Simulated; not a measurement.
**Which way does PbO + HgSe ⇌ PbSe + HgO run?**

Plane-wave DFT with scalar-relativistic PAW potentials, cutoff 500 eV, Γ-centred meshes chosen by cell and gap, Gaussian smearing with energies taken to zero width. Every cell was relaxed (cell and atoms) in a run of its own, within the symmetry of its start. Functional: r2SCAN.

Total energies hold large constants for each element; a whole number of eV per atom of each element is taken off below, which cancels in a balanced reaction.

| compound | lowest structure computed | structures tried | V (Å³/atom) | gap on mesh (eV) | E (eV per formula unit, common shift removed) |
| --- | --- | --- | --- | --- | --- |
| PbO | P4/nmm | 3 | 21.15 | 1.83 | -2.3337 |
| HgSe | F-43m | 2 | 29.54 | 0.00 | -0.4595 |
| PbSe | Fm-3m | 3 | 29.49 | 0.67 | -1.3328 |
| HgO | P3_121 | 3 | 16.78 | 1.74 | -0.6041 |

Problem. Work out the reaction energy at 0 K.

Solution. ΔE = E(PbSe) + E(HgO) − E(PbO) − E(HgSe) = 0.856 eV, or 83 kJ per mole of reaction (214 meV/atom). The left side is lower: Pb takes O and Hg takes Se. All four are computed as solids; where they are solids at ordinary conditions entropy changes little. A lower structure that wasn't tried would shift the value, and mixed crystals may lie lower than either side. This functional puts HgO lowest in P3_121, which isn't its usual phase at room temperature.

Spin-orbit coupling is left out, which matters for the bands of heavy elements. For Tl, Pb and Bi spin-orbit coupling shifts energies too.

Timing: 4 timed runs behind this (r2SCAN cell relaxation; inputs of 2 to 6 atoms) took 26 to 57 s of wall time each, on 1 to 2 threads of various AMD EPYC, Arm Neoverse and Intel Xeon processors (where recorded). Launch command of the longest: `dft run input.yaml --threads 2 --pin off --max-ram 5120MiB --backend cpu --events-out ev --progress --plain --runs-dir out`. Some hosts were shared with other jobs. The program was a development build.
